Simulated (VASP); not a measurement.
TmAgTe2: equation of state with PBE

TmAgTe2:

```
CELL_PARAMETERS angstrom
4.31963 0.00000 0.00000
-2.15982 3.74091 0.00000
0.00000 0.00000 6.99880
ATOMIC_POSITIONS crystal
Tm 0.00000 0.00000 0.00000
Te 0.33333 0.66667 0.25142
Te 0.66667 0.33333 0.74858
Ag 0.00000 0.00000 0.50000
```

The cell comes from a database or a generator and needn't be the stable form of this composition.

* Program: VASP 6.6.1
* Task: equation of state
* Functional: PBE
* Potentials or basis: VASP PAW PBE potentials, release 64 (Tm, Te, Ag)
* Cutoff: 520 eV
* k mesh: 7 × 7 × 4
* Occupations: fermi-dirac, width 0.05 eV
* Spin: collinear spin, ferromagnetic start
* Starting moments: [2.0, 0.0, 0.0, 0.0] μB

```yaml
Equilibrium_volume: "28.84 Å³/atom (rough: see the caveat)"
Bulk_modulus_at_fixed_shape_and_positions: 43 GPa (rough)
```

Energy against volume, from the lowest point:
| volume (Å³/atom) | energy (meV/atom) |
| --- | --- |
| 26.578 | 33.87 |
| 27.143 | 16.94 |
| 27.709 | 7.50 |
| 28.274 | 1.99 |
| 28.840 | 0.00 |
| 29.405 | 1.18 |
| 29.970 | 5.20 |

All runs of the series together: 50 min on 1 thread of Intel(R) Xeon(R) 6975P-C (Granite Rapids) (shared host).

Caveat: the fit is doubtful: noisy points or a state that changes with volume; the magnetic or orbital state may not be the lowest; the cell was scaled at fixed shape and fractional positions, which overstates the stiffness of a crystal with free parameters, most of all of layers and chains; without U or exact exchange the f levels are misplaced, which can close gaps and shift moments and volumes. The state reached can hang on the start; a lower one may exist.
